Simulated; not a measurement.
Input for the program (plane-wave DFT, PAW):

```yaml
crystal:
  lattice:
    - [4.12, 0.0, 0.0]
    - [-2.06, 3.5680246636, 0.0]
    - [0.0, 0.0, 5.47]
  atoms:
    - { symbol: Sb, position: [0.3333333333, 0.6666666667, 0.25] }
    - { symbol: Sb, position: [0.6666666667, 0.3333333333, 0.75] }
    - { symbol: Pt, position: [0.0, 0.0, 0.0] }
    - { symbol: Pt, position: [0.0, 0.0, 0.5] }
basis:
  ecutwfc: 420
kpoints:
  mp_grid: { grid: [6, 6, 4] }
hamiltonian:
  xc: pbe
scf:
  occupations: { method: gaussian, width: 0.1 }
output:
  forces: true
  stress: true
  eigenvalues: true
relax:
  adjacent_minimum: "off"
  f_tol: 0.05
  max_steps: 80
  cell: { stress_tol: 0.5 }
```

Command:
```bash
dft run input.yaml --threads 1 --pin off --max-ram 2560MiB --backend cpu --events-out ev --progress --plain --runs-dir out
```

Computed with an electronic-structure code, DFT PBE, scalar-relativistic, plane waves, PAW.

Abridged output (iterations and final results):

```
SCF iter   1: F=—  HF=-38016.494127 eV  |F-HF|=—  |Δ(HF+E_count)|=         —  Δρ=3.04e-3  dr2=4.63e-3  ethr=1.77e-3  ⟨swp⟩=6.4  Hψ=3291  notcnv=0  defer=1
SCF iter   2: F=—  HF=-38016.494819 eV  |F-HF|=—  |Δ(HF+E_count)|=   6.92e-4  Δρ=1.02e-3  dr2=1.05e-3  ethr=7.02e-6  ⟨swp⟩=2.0  Hψ=1657  notcnv=0  defer=4
SCF iter   3: F=—  HF=-38016.494597 eV  |F-HF|=—  |Δ(HF+E_count)|=   2.22e-4  Δρ=5.16e-4  dr2=2.79e-4  ethr=1.60e-6  ⟨swp⟩=2.0  Hψ=1429  notcnv=0  defer=4
SCF iter   4: F=—  HF=-38016.494533 eV  |F-HF|=—  |Δ(HF+E_count)|=   6.36e-5  Δρ=9.74e-5  dr2=8.65e-6  ethr=4.23e-7  ⟨swp⟩=2.0  Hψ=1015  notcnv=0  defer=4
SCF iter   5: F=—  HF=-38016.494531 eV  |F-HF|=—  |Δ(HF+E_count)|=   2.29e-6  Δρ=1.75e-5  dr2=2.90e-7  ethr=1.31e-8  ⟨swp⟩=3.0  Hψ=1506  notcnv=0  defer=4
SCF iter   6: F=-38016.494531 eV  HF=-38016.494531 eV  |F-HF|=1.08e-9  |Δ(HF+E_count)|=   2.58e-8  Δρ=2.47e-6  dr2=2.48e-9  ethr=1.52e-10  ⟨swp⟩=8.3  Hψ=3223  notcnv=0
SCF 1 converged in 6 iterations: F = -38016.494531 eV  dr2 = 2.48e-9
relax step   1: F+E_penalty+E_count = -38016.49453084 eV  Δ(F+E_penalty+E_count) = +0.000e0 eV  max|allowed force component| = 1.503e-17 eV/Å  Δτ_max = 0.0000 Å  P = +9.532 GPa  Ω = 80.410 Å³  (6 SCF iters, dr2 threshold 1.00e-7 eV, accepted)
Crystal: 4 atoms, lattice volume = 91.059 Å³
Basis set: ecut = 420 eV, 1753 PW (Γ), exchange–correlation on 60×60×80 points (8 copies of the dense FFT grid, shifted against one another)
Initial density: handed on by an earlier stage of this run
Initial wavefunctions: those handed on with the density
SCF iter   1: F=—  HF=-38016.548373 eV  |F-HF|=—  |Δ(HF+E_count)|=         —  Δρ=1.09e-2  dr2=1.65e-1  ethr=2.50e-4  ⟨swp⟩=1.3  Hψ=4564  notcnv=0
SCF iter   2: F=—  HF=-38016.533293 eV  |F-HF|=—  |Δ(HF+E_count)|=   1.51e-2  Δρ=7.02e-3  dr2=5.75e-2  ethr=2.50e-4  ⟨swp⟩=2.0  Hψ=1260  notcnv=0
SCF iter   3: F=—  HF=-38016.522325 eV  |F-HF|=—  |Δ(HF+E_count)|=   1.10e-2  Δρ=1.29e-3  dr2=1.82e-3  ethr=8.72e-5  ⟨swp⟩=2.0  Hψ=1262  notcnv=0
SCF iter   4: F=—  HF=-38016.522019 eV  |F-HF|=—  |Δ(HF+E_count)|=   3.05e-4  Δρ=1.61e-4  dr2=2.77e-5  ethr=2.76e-6  ⟨swp⟩=2.1  Hψ=1376  notcnv=0
SCF iter   5: F=—  HF=-38016.522015 eV  |F-HF|=—  |Δ(HF+E_count)|=   4.34e-6  Δρ=4.23e-5  dr2=1.41e-6  ethr=4.19e-8  ⟨swp⟩=2.0  Hψ=1324  notcnv=0
SCF iter   6: F=-38016.522015 eV  HF=-38016.522015 eV  |F-HF|=2.23e-8  |Δ(HF+E_count)|=   7.26e-9  Δρ=7.24e-6  dr2=2.81e-8  ethr=6.06e-10  ⟨swp⟩=8.3  Hψ=3541  notcnv=0
SCF 2 converged in 6 iterations: F = -38016.522015 eV  dr2 = 2.81e-8
relax step   2: F+E_penalty+E_count = -38016.52201501 eV  Δ(F+E_penalty+E_count) = -2.748e-2 eV  max|allowed force component| = 1.793e-17 eV/Å  Δτ_max = 0.0000 Å  P = -6.496 GPa  Ω = 91.059 Å³  energy of the carried Pulay correction = -4.474e-3 eV  (6 SCF iters, dr2 threshold 4.00e-7 eV, accepted)
Crystal: 4 atoms, lattice volume = 86.404 Å³
Basis set: ecut = 420 eV, 1669 PW (Γ), exchange–correlation on 60×60×80 points (8 copies of the dense FFT grid, shifted against one another)
SCF iter   1: F=—  HF=-38016.642983 eV  |F-HF|=—  |Δ(HF+E_count)|=         —  Δρ=4.64e-3  dr2=2.74e-2  ethr=4.07e-5  ⟨swp⟩=1.2  Hψ=3824  notcnv=0
SCF iter   2: F=—  HF=-38016.642877 eV  |F-HF|=—  |Δ(HF+E_count)|=   1.06e-4  Δρ=4.21e-3  dr2=2.15e-2  ethr=4.07e-5  ⟨swp⟩=2.0  Hψ=1183  notcnv=0
SCF iter   3: F=—  HF=-38016.638348 eV  |F-HF|=—  |Δ(HF+E_count)|=   4.53e-3  Δρ=4.52e-4  dr2=1.92e-4  ethr=3.26e-5  ⟨swp⟩=2.0  Hψ=1076  notcnv=0
SCF iter   4: F=—  HF=-38016.638318 eV  |F-HF|=—  |Δ(HF+E_count)|=   3.03e-5  Δρ=7.35e-5  dr2=3.52e-6  ethr=2.90e-7  ⟨swp⟩=2.0  Hψ=1189  notcnv=0
SCF iter   5: F=-38016.638319 eV  HF=-38016.638319 eV  |F-HF|=1.09e-8  |Δ(HF+E_count)|=   9.51e-7  Δρ=1.26e-5  dr2=1.02e-7  ethr=6.06e-10  ⟨swp⟩=6.8  Hψ=3724  notcnv=0
SCF 3 converged in 5 iterations: F = -38016.638319 eV  dr2 = 1.02e-7
relax step   3: F+E_penalty+E_count = -38016.63831877 eV  Δ(F+E_penalty+E_count) = -1.163e-1 eV  max|allowed force component| = 2.082e-17 eV/Å  Δτ_max = 0.0000 Å  P = -1.042 GPa  Ω = 86.404 Å³  energy of the carried Pulay correction = -2.589e-3 eV  (5 SCF iters, dr2 threshold 4.00e-7 eV, accepted)
Crystal: 4 atoms, lattice volume = 85.694 Å³
Basis set: ecut = 420 eV, 1645 PW (Γ), exchange–correlation on 60×60×80 points (8 copies of the dense FFT grid, shifted against one another)
SCF iter   1: F=—  HF=-38016.641134 eV  |F-HF|=—  |Δ(HF+E_count)|=         —  Δρ=7.27e-4  dr2=6.77e-4  ethr=9.99e-7  ⟨swp⟩=2.0  Hψ=3723  notcnv=0
SCF iter   2: F=—  HF=-38016.641189 eV  |F-HF|=—  |Δ(HF+E_count)|=   5.51e-5  Δρ=7.80e-4  dr2=7.69e-4  ethr=9.99e-7  ⟨swp⟩=2.0  Hψ=1462  notcnv=0
SCF iter   3: F=—  HF=-38016.641026 eV  |F-HF|=—  |Δ(HF+E_count)|=   1.63e-4  Δρ=6.81e-5  dr2=4.25e-6  ethr=9.99e-7  ⟨swp⟩=2.0  Hψ=1085  notcnv=0
SCF iter   4: F=—  HF=-38016.641013 eV  |F-HF|=—  |Δ(HF+E_count)|=   1.31e-5  Δρ=1.26e-5  dr2=1.00e-7  ethr=6.06e-10  ⟨swp⟩=6.5  Hψ=3769  notcnv=0
SCF iter   5: F=-38016.641013 eV  HF=-38016.641013 eV  |F-HF|=2.40e-10  |Δ(HF+E_count)|=   2.56e-8  Δρ=2.16e-6  dr2=3.10e-9  ethr=1.52e-10  ⟨swp⟩=2.1  Hψ=2980  notcnv=0
SCF 4 converged in 5 iterations: F = -38016.641013 eV  dr2 = 3.10e-9
relax step   4: F+E_penalty+E_count = -38016.64101291 eV  Δ(F+E_penalty+E_count) = -2.694e-3 eV  max|allowed force component| = 1.156e-17 eV/Å  Δτ_max = 0.0000 Å  P = -0.030 GPa  Ω = 85.694 Å³  energy of the carried Pulay correction = -2.292e-3 eV  (5 SCF iters, dr2 threshold 4.00e-7 eV, accepted)
Initial wavefunctions: pseudopotential atomic-orbital guess (no wavefunctions were taken with the density)
SCF iter   1: F=—  HF=-38016.642927 eV  |F-HF|=—  |Δ(HF+E_count)|=         —  Δρ=1.24e-4  dr2=1.89e-6  ethr=5.37e-8  ⟨swp⟩=3.8  Hψ=5340  notcnv=0
SCF iter   2: F=—  HF=-38016.642943 eV  |F-HF|=—  |Δ(HF+E_count)|=   1.54e-5  Δρ=2.56e-5  dr2=3.85e-7  ethr=2.86e-9  ⟨swp⟩=2.0  Hψ=1531  notcnv=0
SCF iter   3: F=—  HF=-38016.642943 eV  |F-HF|=—  |Δ(HF+E_count)|=   1.08e-7  Δρ=1.12e-5  dr2=1.31e-7  ethr=5.84e-10  ⟨swp⟩=2.0  Hψ=1529  notcnv=0
SCF iter   4: F=-38016.642943 eV  HF=-38016.642943 eV  |F-HF|=1.59e-9  |Δ(HF+E_count)|=   2.13e-8  Δρ=1.89e-6  dr2=2.79e-9  ethr=6.06e-12  ⟨swp⟩=4.4  Hψ=3553  notcnv=0
SCF 5 converged in 4 iterations: F = -38016.642943 eV  dr2 = 2.79e-9
SCF converged after 4 iterations
Free energy (F): -38016.642943 eV
Harris-Foulkes:  -38016.642943 eV  (|F-HF|=1.59e-9)
Internal energy: -38016.638298 eV  (E = F + TS)
E sigma→0 (E₀):  -38016.640620 eV
Entropy (-TS):   -0.004645 eV (-1.161 meV/atom)
Fermi energy:    15.551930 eV
--- Per-component energies (eV) ---
  E_band       = -725.327816
  E_kinetic    = 1692.975517
  E_local      = -6895.859292  (includes V_loc(G=0)·N_el)
  E_nonlocal   = 1126.735179
  E_hartree    = 2861.644431
  E_xc         = -801.749868
  E_vxc        = -800.016224  (∫ρ·V_xc dr)
  E_paw        = -28062.472763  (= ΣΔE_a)
  E_vpaw       = -1572.457427  (= ΣTr[D̂ρ^β])
  E_aug_tail   = 0.000385  (compensation charges beyond the density's cutoff)
  E_ewald      = -7937.911888
  E_smearing   = -0.004645  (= −TS)
--- Forces (eV/Å), atoms counted from 1 ---
  atom   1  Sb     0.00000000     0.00000000     0.00000000
  atom   2  Sb     0.00000000     0.00000000     0.00000000
  atom   3  Pt     0.00000000     0.00000000     0.00000000
  atom   4  Pt     0.00000000     0.00000000     0.00000000
--- Stress (GPa, compression-positive) ---
       -0.042024       0.000000       0.000000
        0.000000      -0.042024       0.000000
        0.000000       0.000000      -0.070198
  P = ⅓ Tr σ = -0.0514 GPa (-0.514 kbar)
--- Band table (eV; the first three rows and the last of 21) ---
  k-point 0: bands = ["-83.0140", "-83.0046", "-37.4130", "-37.2529", "-37.2529", "-37.2320", "-37.2320", "-37.1927", "-13.9206", "-13.9206", "-13.9205", "-13.9205", "-13.9162", "-13.9162", "-13.8994", "-13.8962", "-13.8918", "-13.8918", "3.1225", "6.6607", "8.9350", "9.9826", "9.9826", "10.1707", "11.4643", "11.4643", "12.2018", "12.2018", "13.5002", "13.5002", "15.5481", "15.5481", "16.1606", "17.7619", "18.1110", "18.8573", "18.9950", "18.9950", "20.9301", "20.9301"]
  k-point 1: bands = ["-83.0126", "-83.0060", "-37.3811", "-37.2498", "-37.2498", "-37.2351", "-37.2351", "-37.2253", "-13.9209", "-13.9209", "-13.9207", "-13.9207", "-13.9122", "-13.9122", "-13.8989", "-13.8966", "-13.8953", "-13.8953", "3.4265", "5.6182", "10.1822", "10.2267", "10.2267", "10.5731", "11.6589", "11.6589", "11.7676", "11.7676", "12.9337", "12.9337", "14.9859", "16.0543", "16.4363", "16.4363", "18.7192", "18.7192", "19.1159", "20.0726", "21.1357", "21.1357"]
  k-point 2: bands = ["-83.0093", "-83.0093", "-37.3036", "-37.3036", "-37.2425", "-37.2425", "-37.2425", "-37.2425", "-13.9210", "-13.9210", "-13.9210", "-13.9210", "-13.9037", "-13.9037", "-13.9037", "-13.9037", "-13.8977", "-13.8977", "4.3017", "4.3017", "10.9030", "10.9030", "10.9030", "10.9030", "11.2610", "11.2610", "12.1923", "12.1923", "12.1923", "12.1923", "14.3144", "14.3144", "17.8025", "17.8025", "17.8025", "17.8025", "20.6878", "20.6878", "21.4843", "21.4843"]
  k-point 20: bands = ["-83.0093", "-83.0093", "-37.3034", "-37.3034", "-37.2439", "-37.2439", "-37.2435", "-37.2435", "-13.9153", "-13.9153", "-13.9148", "-13.9148", "-13.9117", "-13.9117", "-13.9076", "-13.9076", "-13.8888", "-13.8888", "5.6463", "5.6463", "10.0037", "10.0037", "10.0085", "10.0085", "11.2308", "11.2308", "12.1939", "12.1939", "12.3505", "12.3505", "13.5066", "13.5066", "13.9228", "13.9228", "19.5310", "19.5310", "20.9690", "20.9690", "21.5851", "21.5851"]
--- Relaxed structure (4 steps of the walk, 4 accepted, 1 SCFs on fresh bases) ---
  F+E_penalty+E_count = -38016.64294269 eV   max|allowed force component| = 1.156e-17 eV/Å   (the final SCF, on the basis selected at the relaxed cell)
  cell:  # Å, volume = 85.6941 Å³
    - [4.19698878, 0.0, 0.0]
    - [-2.09849439, 3.63469891, 0.0]
    - [0.0, 0.0, 5.61752227]
  atoms:
    - { symbol: Sb, position: [0.33333333, 0.66666666, 0.25] }
    - { symbol: Sb, position: [0.66666666, 0.33333333, 0.75] }
    - { symbol: Pt, position: [0.0, 0.0, 0.0] }
    - { symbol: Pt, position: [0.0, 0.0, 0.5] }
```

The relaxation met its thresholds.

It took 14 s on 1 thread of Intel(R) Xeon(R) Platinum 8488C (Sapphire Rapids) (shared host), peak memory 0.49 GiB.

The k mesh is coarse. Spin–orbit coupling is left out, which can shift energies with elements as heavy as these.